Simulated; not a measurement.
**Strain and the gap of Ba₂HN (R-3m)**

Ba₂HN (from a published structure, hydrogen sites as listed), relaxed with r2SCAN in a plane-wave code. Space group R-3m (No. 166), trigonal; conventional cell a = 4.008 Å, c = 20.719 Å, 24.02 Å³ an atom. Ba is surrounded by 3 N at 2.76 Å and 3 H at 3.03 Å; H is surrounded by 6 Ba at 3.03 Å; N is surrounded by 6 Ba at 2.76 Å.

The axes x, y and z are those of this cell:
```yaml
crystal:
  lattice:
    - [2.00378, 1.15689, 6.90649]
    - [-2.00378, 1.15689, 6.90649]
    - [0.00000, -2.31377, 6.90649]
  atoms:
    - { symbol: Ba, position: [0.23908, 0.23908, 0.23908] }
    - { symbol: Ba, position: [0.76092, 0.76092, 0.76092] }
    - { symbol: H, position: [0.00000, 0.00000, 0.00000] }
    - { symbol: N, position: [0.50000, 0.50000, 0.50000] }
```

Unstrained: The PBE gap is indirect, 1.102 eV (k = (1/4, -1/2, -1/4) to F), below the direct gap of 1.396 eV at L. r2SCAN gives an indirect gap of 1.349 eV, from k = (1/4, -1/2, -1/4) to F; the least direct gap is 1.632 eV at L. With HSE06 the valence top lies at k = (1/4, -1/2, -1/4) and the conduction bottom at F, 1.980 eV higher; the smallest vertical gap, at L, is 2.242 eV. Meshes: PBE 8×8×8, r2SCAN 8×8×8, HSE06 6×6×6. Strains are changes of length per length. After each strain the atoms were relaxed again with r2SCAN in this cell and within any symmetry left, so distortions that break it or need a larger cell weren't tested; points keep the names that they have in the unstrained zone. Spin-unpolarised calculation; the starting structure is a published one, and the numbers are computed.

Changes of the least gap in eV (an overlap counts as a negative gap):

| strain | volume change (%) | space group | PBE | r2SCAN | HSE06 | energy rise, r2SCAN (meV/atom) |
| --- | --- | --- | --- | --- | --- | --- |
| isotropic -2.18 % on every length | -6.4 | R-3m | -0.166 | -0.166 | -0.167 | 12.1 |
| uniaxial +3.83 % along y | +3.8 | C2/m | +0.022 | +0.005 | +0.023 | 7.4 |
| epitaxial -2.69 % in the xy plane, free normal strain +1.75 % | -3.7 | R-3m | -0.069 | -0.062 | -0.061 | 9.5 |
| biaxial +2.73 % in x and y, z held | +5.5 | R-3m | +0.094 | +0.079 | +0.088 | 10.3 |

Isotropic -2.18 % on every length. HSE06: the gap goes from 1.980 to 1.813 eV (-0.167 eV). Stress change with r2SCAN, compression positive: xx +2.84, yy +2.84, zz +2.34 GPa.

Uniaxial +3.83 % along y, other directions held. HSE06: the gap goes from 1.980 to 2.003 eV (+0.023 eV); the edges go from (1/4, -1/2, -1/4) → F to (0.245, -0.245, -1/2) → F. Stress change with r2SCAN, compression positive: xx -0.88, yy -2.49, zz -0.62, yz +0.11 GPa.

Epitaxial -2.69 % in the xy plane, free normal strain +1.75 %. HSE06: the gap goes from 1.980 to 1.919 eV (-0.061 eV). Stress change with r2SCAN, compression positive: xx +2.41, yy +2.41, zz +0.01 GPa.

Biaxial +2.73 % in x and y, z held. HSE06: the gap goes from 1.980 to 2.068 eV (+0.088 eV); the edges go from (1/4, -1/2, -1/4) → F to L → F. Stress change with r2SCAN, compression positive: xx -2.40, yy -2.40, zz -0.87 GPa.

The runs are scalar-relativistic, without spin-orbit coupling.

Where an edge lies off the special points, it is a point of the mesh or the k point where a search put PBE's edge or least direct gap, reused for the other functionals, whose own edges may lie a little apart.

Coordinates of k points refer to the reciprocal vectors of the primitive cell of the runs.

Wall time of the runs with 4 atoms in the input: PBE single point (5 runs), 1.8 to 4.3 s each; r2SCAN single point (5 runs), 4.8 to 11 s each; HSE06 single point (5 runs), 2.3 to 3.4 min each. They ran on 4 threads of Arm Neoverse V2. Launch command: `dft run input.yaml --threads 4 --pin off --max-ram 4608MiB --backend cpu --events-out ev --progress --plain --runs-dir out`. Each time covers all that its run computed. The hosts were shared, so the times are rough. The program was a development build.
